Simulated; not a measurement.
NaNiO2:

```xyz
4
Lattice="2.6650 -1.4300 0.0000 2.6650 1.4300 0.0000 -1.9577 0.0000 5.2360" Properties=species:S:1:pos:R:3 pbc="T T T"
Ni    0.0000    0.0000    0.0000
Na    1.6862    0.0000    2.6180
O     3.4469    0.0000    1.0734
O    -0.0746    0.0000    4.1626
```

Base run:

```yaml
Program: an electronic-structure code
Functional: LDA
Potentials_or_basis: built-in PAW
Cutoff: "420 eV (not typed: the program's choice for these potentials)"
k_mesh: 11 × 11 × 5
Occupations: fermi-dirac, width 0.05 eV
Spin: collinear spin, ferromagnetic start
Starting_moments: "[1.0, 0.0, 0.0, 0.0] μB"
```

Its results: band gap on the k mesh none (metal or under the smearing width); pressure -13.2 GPa; net moment 1.00 μB per cell; site moments Ni +0.69; Na +0.00; O +0.13 μB; largest force 1.437 eV/Å.

Q: The run is repeated on the same cell with these changes: functional from LDA to PBEsol; k mesh from 11 × 11 × 5 to 9 × 9 × 4. What comes out?

A: Band gap on the k mesh none (metal or under the smearing width); pressure -6.8 GPa; net moment 1.00 μB per cell; site moments Ni +0.72; Na +0.00; O +0.11 μB; largest force 1.231 eV/Å.

Several settings changed at once, so the effect can't be laid on one alone.

Caveats: a cell with one magnetic atom can't hold antiferromagnetic order, which such compounds often take; semilocal functionals often make such compounds metallic where correlation or magnetic order opens a gap, which also shifts bond lengths; the PAW data sets come from PBE, with cores solved anew for the run's functional, which leaves a small shift of forces and pressure; forces of over 1 eV/Å show positions far from the minimum, so gaps and moduli don't describe the material at rest.

Wall-clock times with 4 atoms in the input: PBEsol band structure, 28 s; LDA band structure, 32 s. They ran on one thread of Intel Xeon at 2.3 GHz. Launch command: `dft run input.yaml --threads 1 --pin off --max-ram 3584MiB --backend cpu --events-out ev --progress --plain --runs-dir out`. The times give a sense of scale, and aren't a controlled comparison. The hosts were shared, so the times are rough. The program was a development build.
